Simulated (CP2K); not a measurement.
Fe:

```
CELL_PARAMETERS angstrom
2.49935 0.00000 0.00000
-0.83312 2.35641 0.00000
-0.83312 -1.17820 2.04071
ATOMIC_POSITIONS crystal
Fe 0.00000 0.00000 0.00000
```

| Quantity | Value |
| --- | --- |
| Program | CP2K 2026.2 |
| Task | single point |
| Functional | PBE |
| Potentials or basis | POTENTIAL_UZH Fe GTH-PBE-q16; TZVP-MOLOPT-PBE-GTH basis |
| Density cutoff | 6803 eV |
| k mesh | 13 × 13 × 13 |
| Occupations | fermi-dirac, width 0.05 eV |
| Spin | collinear spin, ferromagnetic start |
| Starting moments | [3.0] μB |

On this cell: pressure -3.4 GPa; net moment 2.49 μB per cell; site moments Fe +2.49 μB.

The same run follows on a disturbed copy (cell strained at random at fixed volume):

```
Fe
1.0
     2.52600    0.00000    0.00000
    -0.84047    2.36082    0.00000
    -0.89676   -1.15509    2.01540
Fe
1
Direct
  0.98721 0.99305 0.98531
```

Problem. What does the disturbed cell give?

Solution. The energy moves by +2.0 meV/atom; pressure -3.2 GPa; net moment 2.49 μB per cell; site moments Fe +2.49 μB.

Stress tensor (GPa, compression positive):
```
-4.27  0.14  1.09
 0.14 -3.17 -0.21
 1.09 -0.21 -2.12
```

Caveats: the basis of atomic orbitals isn't converged, which shifts pressures, moduli and gaps.

Of two timed runs behind this (PBE single point), the shorter needed 4.6 min of wall time and the longer 7.8 min, on 2 threads of Arm Neoverse V1. Launch command: `OMP_NUM_THREADS=2 cp2k.psmp -i fe_scf.inp -o fe_scf.out`. The hosts were shared with other jobs, which can slow a run.
